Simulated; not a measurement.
## Response of KLuS₂ to small distortions

```xyz
4
Lattice="1.9745 1.1400 7.2903 -1.9745 1.1400 7.2903 0.0000 -2.2800 7.2903" Properties=species:S:1:pos:R:3 pbc="T T T"
K     0.0000    0.0000    0.0000
Lu    0.0000    0.0000   10.9355
S     0.0000    0.0000    5.1110
S     0.0000    0.0000   16.7600
```

Atoms are numbered in the order listed.

The cell comes from COD entry 2105802, which wasn't checked; take it as a given geometry.

Spin–orbit coupling is left out, though it moves levels of the heavy atoms by tenths of an eV or more.

These are results of an electronic-structure code, DFT, LDA, all-electron LAPW, scalar-relativistic, not measurements.

Sampling and basis: a Γ-centred 7×7×7 k mesh, Fermi–Dirac smearing of 0.01 eV, basis error target 1 meV/atom, no spin polarisation.

The unchanged cell is at -3.84 GPa.

x, y and z are the Cartesian axes of the cell as listed; fractional coordinates follow a strain, and an engineering shear is twice the off-diagonal strain component.

With equal xy, yz and zx engineering shear strains of -2 %: energy change +4 meV/atom; stress change (xx, yy, zz, yz, xz, xy) 0.36, -0.12, 0.13, 0.89, 1.13, 0.99 GPa, compression positive; change of the force on S3 (0.123, 0.100, 0.013) eV/Å; gap on the k mesh 2.12 → 2.06 eV.

(1) With this change (equal xy, yz and zx engineering shear strains of -1 %), what becomes of the energy and stress and forces and gap?

(2) With this change (equal xy, yz and zx engineering shear strains of +1 %), what becomes of the energy and stress and forces and gap?

(3) With this change (equal xy, yz and zx engineering shear strains of +2 %), what becomes of the energy and stress and forces and gap?

Results:

(1) Energy change +1 meV/atom; stress change (xx, yy, zz, yz, xz, xy) 0.14, -0.08, 0.03, 0.43, 0.55, 0.48 GPa, compression positive; change of the force on S3 (0.059, 0.049, 0.003) eV/Å; gap on the k mesh 2.12 → 2.09 eV.

(2) Energy change +1 meV/atom; stress change (xx, yy, zz, yz, xz, xy) -0.07, 0.13, 0.03, -0.41, -0.51, -0.46 GPa, compression positive; change of the force on S3 (-0.055, -0.046, 0.003) eV/Å; gap on the k mesh 2.12 → 2.10 eV.

(3) Energy change +4 meV/atom; stress change (xx, yy, zz, yz, xz, xy) -0.07, 0.31, 0.13, -0.81, -0.99, -0.89 GPa, compression positive; change of the force on S3 (-0.107, -0.088, 0.012) eV/Å; gap on the k mesh 2.12 → 2.08 eV.

Cost: 5 timed runs behind this (inputs of 4 atoms) needed 40 s to 2.6 min of wall time each (median 2.4 min), on one thread of AMD EPYC 7R43 (Zen 3) or Intel Xeon 6975P-C (Granite Rapids). Launch command: `dft run input.yaml --threads 1 --pin off --max-ram 4096MiB --backend cpu --events-out ev --progress --plain --runs-dir out`. The hosts were shared, so the times are rough. The program was a development build.
